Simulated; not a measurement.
**La2O3: the effect of functional**

Crystal: La2O3.

```
CELL_PARAMETERS angstrom
3.93078 0.00000 0.00000
-1.96539 3.40415 0.00000
0.00000 0.00000 6.11195
ATOMIC_POSITIONS crystal
La 0.33333 0.66667 0.24624
La 0.66667 0.33333 0.75376
O 0.00000 0.00000 0.00000
O 0.33333 0.66667 0.64589
O 0.66667 0.33333 0.35411
```

The cell is a database's computed one.

Alike in all runs:

- Program: an electronic-structure code
- Task: band structure
- Potentials or basis: all-electron LAPW, scalar-relativistic
- Basis error allowed: 0.002 eV/atom
- k mesh: 8 × 8 × 5
- Occupations: fermi-dirac, width 0.05 eV
- Spin: no spin polarisation

```tsv
functional	cutoff	gap on the mesh (eV)	pressure (GPa)	largest force (eV/Å)
PBEsol	258 eV (chosen from the basis error)	3.81	-3.0	0.09
LDA	258 eV (chosen from the basis error)	?	?	?
r2SCAN	259 eV (chosen from the basis error)	4.30	0.6	0.04
```

Problem. What does the run with functional LDA give?

Solution. gap on the mesh 3.78 eV; pressure -6.3 GPa; largest force 0.17 eV/Å.

Caveats: spin-orbit coupling is left out, which moves the levels of the heavy elements.

A k mesh can miss the band edges.

Runs at the PBE level aren't shown here.

Wall-clock times with 5 atoms in the input: LDA band structure, 19 s; PBEsol band structure, 23 s; r2SCAN band structure, 24 s. They ran on 4 threads of AMD EPYC 7R43 (Zen 3). Each time covers all that its run computed. The hosts were shared, so the times are rough. The program was a development build.
